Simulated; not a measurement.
## Nb₂O₅: frozen normal mode

All numbers below come from an electronic-structure code, DFT PBEsol, scalar-relativistic, plane waves, PAW. The runs took a 420 eV cutoff, a Γ-centred 8×8×8 mesh and Gaussian smearing (0.05 eV). No spin polarisation. Energies are free energies at this smearing, counted from the undisturbed cell; pressure is positive in compression.

The starting cell (relaxed at this level; it needn't be the usual structure):

```
Nb O
1.0
     6.43409   -1.91020    0.01018
     6.43409    1.91020    0.01018
    -0.05191    0.00000    3.95799
Nb O
2 5
Cartesian
  10.9328 0.0000 3.7285
  1.8835 0.0000 0.2499
  10.9274 0.0000 1.9439
  1.8889 0.0000 2.0345
  0.0000 0.0000 0.0000
  8.8125 0.0000 0.0288
  4.0038 0.0000 3.9495
```

A zone-centre mode of this cell is frozen in: each atom moves by x times its row below, so x is the largest displacement.
```
atom ux uy uz
 Nb1   0.032  0.000  -0.999
 Nb2  -0.032  0.000   0.999
  O3   0.218  0.000  -0.849
  O4  -0.218  0.000   0.849
  O5   0.000  0.000   0.000
  O6   0.130  0.000   0.738
  O7  -0.130  0.000  -0.738
```

```tsv
x (Å)	ΔE (meV/cell)	force along the mode (eV/Å)	gap on the mesh (eV)
-0.1200	76.9	1.22	2.12
-0.0900	44.3	0.95	2.14
-0.0600	20.2	0.66	2.15
-0.0300	5.2	0.34	2.16
0.0000	0.0	0.00	2.17
0.0300	5.5	-0.37	2.18
0.0600	22.6	-0.77	2.19
0.0900	52.2	-1.21	2.19
0.1050	72.0	-1.44	2.18
0.1200	95.3	-1.68	2.18
```

Timing: 10 of the runs behind this (PBEsol single point; inputs of 7 atoms) took 14 to 23 s of wall time each (median 18 s), on 2 threads of Intel Xeon at 2.7 GHz. Launch command: `dft run input.yaml --threads 2 --pin off --max-ram 5120MiB --backend cpu --events-out ev --progress --plain --runs-dir out`. The hosts were shared with other jobs. The program was a development build.
